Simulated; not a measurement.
## YS: strain energy, fitted

YS, Fm-3m, a = 5.530 Å. The structure is a COD entry; whether it is the stable form wasn't checked. The program: PBE, PAW, 420 eV, Γ-centred 12×12×8 mesh on 4 atoms, Gaussian smearing 0.10 eV; no spin polarisation. Series: shear of c along a, cell held, atoms fixed by symmetry; x is the strain in per cent (engineering shear). The axes a, b, c are those of the computed cell (3.910, 3.910, 5.530 Å), along [1 1 0], [-1 1 0], [0 0 1] of the cell named above. y is the free energy over the unstrained cell, V0 = 21.136 Å³/atom. Symmetry makes y even in x.

```
x (%) y (meV/atom)
  0.0          0.00
  1.5          0.32
  3.0          1.33
  4.5          3.05
  6.0          5.55
  9.0             ?
```

Q: Fit y = c2 x² + c4 x⁴ to the other rows, turn c2 into a modulus, and predict the missing energy.

A: Least squares on the rows shown. y = 0.1457 x² + 0.0002349 x⁴. In eV per unit strain² c2 is 1.457; this is the shear stiffness (E = ½ C V0 γ²): 2 × 1.457 × 160.2 / (21.136) = 22 GPa. At x = 9.0 the fit asked for gives 13.34 meV/atom. The run gave 13.07 meV/atom, so the fit is 0.27 meV/atom too high, 2.1 % of the span of the series, against an rms of 0.005 meV/atom on the fitted rows. The row lies outside the fitted range. With a term in x⁶ added, a fit to the same known rows predicts 12.75 meV/atom, which misses by about as much or more on the other side: the known rows don't fix the higher terms.

Run times: 6 of the runs behind this (PBE single point; inputs of 4 atoms) took 15 to 47 s of wall time each (median 38 s), on one thread (processor not recorded). The program was a development build.
